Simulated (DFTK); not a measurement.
Write the native input for DFTK 0.8.2 that does the following.

* Task: single point
* Functional: PBEsol
* Potentials or basis: dojo.nc.sr.pbesol.v0_4_1.standard.upf (PBEsol)
* Cutoff: 1007 eV
* k mesh: 8 × 8 × 8
* Occupations: fermi-dirac, width 0.05 eV
* Spin: no spin polarisation
* Valence electrons: Li 3, S 6
* SCF tolerance on the density: 1e-06

Crystal: Li2S.

```
S Li
1.0
     0.00000    2.84450    2.84450
     2.84450    0.00000    2.84450
     2.84450    2.84450    0.00000
S Li
1 2
Direct
  0.00000 0.00000 0.00000
  0.75000 0.75000 0.75000
  0.25000 0.25000 0.25000
```

The input as run:

run.jl

```julia
using DFTK
using PseudoPotentialData
using Unitful, UnitfulAtomic
using LinearAlgebra, Printf
include("save.jl")
disable_threading()

# lattice vectors are the columns
lattice = austrip(1u"Å") * [           0.0         2.8445         2.8445;
                   2.8445            0.0         2.8445;
                   2.8445         2.8445            0.0]
symbols   = [:S, :Li, :Li]
positions = [[0.0, 0.0, 0.0],
             [0.75, 0.75, 0.75],
             [0.25, 0.25, 0.25]]
pseudopotentials = PseudoFamily("dojo.nc.sr.pbesol.v0_4_1.standard.upf")
elements = Dict(s => ElementPsp(s, pseudopotentials) for s in unique(symbols))
atoms    = [elements[s] for s in symbols]

build_model(lattice, positions; symmetries=true) =
    model_DFT(lattice, atoms, positions;
              functionals=PBEsol(),
              temperature=austrip(0.05u"eV"),
              smearing=Smearing.FermiDirac(),
              symmetries)
Ecut  = 37.0  # hartree
kgrid = [8, 8, 8]
tol   = 1e-6
to_GPa = ustrip(uconvert(u"GPa", 1u"hartree/bohr^3"))

model = build_model(lattice, positions)
basis = PlaneWaveBasis(model; Ecut, kgrid)
display(basis)
scfres = self_consistent_field(basis;
                               tol,
                               nbandsalg=AdaptiveBands(model; n_bands_converge=11))
display(scfres.energies)
@printf "Fermi level: %.6f eV\n" ustrip(auconvert(u"eV", something(scfres.εF, NaN)))
forces = compute_forces_cart(scfres)
println("Forces (eV/Å)")
for (s, f) in zip(symbols, forces)
    @printf "%-3s %12.6f %12.6f %12.6f\n" s ustrip.(auconvert.(u"eV/Å", f))...
end
stress = compute_stresses_cart(scfres)
println("Stress (GPa)")
display(round.(stress * to_GPa; digits=4))
println("Levels at the first k-point (eV): ", round.(ustrip.(auconvert.(u"eV", scfres.eigenvalues[1][1:scfres.n_bands_converge])); digits=4))
save_scf!(scfres; forces, stress)
```

Potentials or basis: dojo.nc.sr.pbesol.v0_4_1.standard.upf (PBEsol).

Command:

```sh
$ julia --threads=1 run.jl  # save.jl only writes the numbers to a file and isn't shown; printed stress counts tension as positive; times include loading and compiling
```

It gave:

```json
{
 "Pressure": "-0.8 GPa",
 "Band gap on the k mesh": "3.22 eV, indirect (least direct gap 4.12 eV)"
}
```

Run time: 74 s on 1 thread of Intel(R) Xeon(R) 6975P-C (Granite Rapids), on a shared host, peak memory 1.7 GiB.
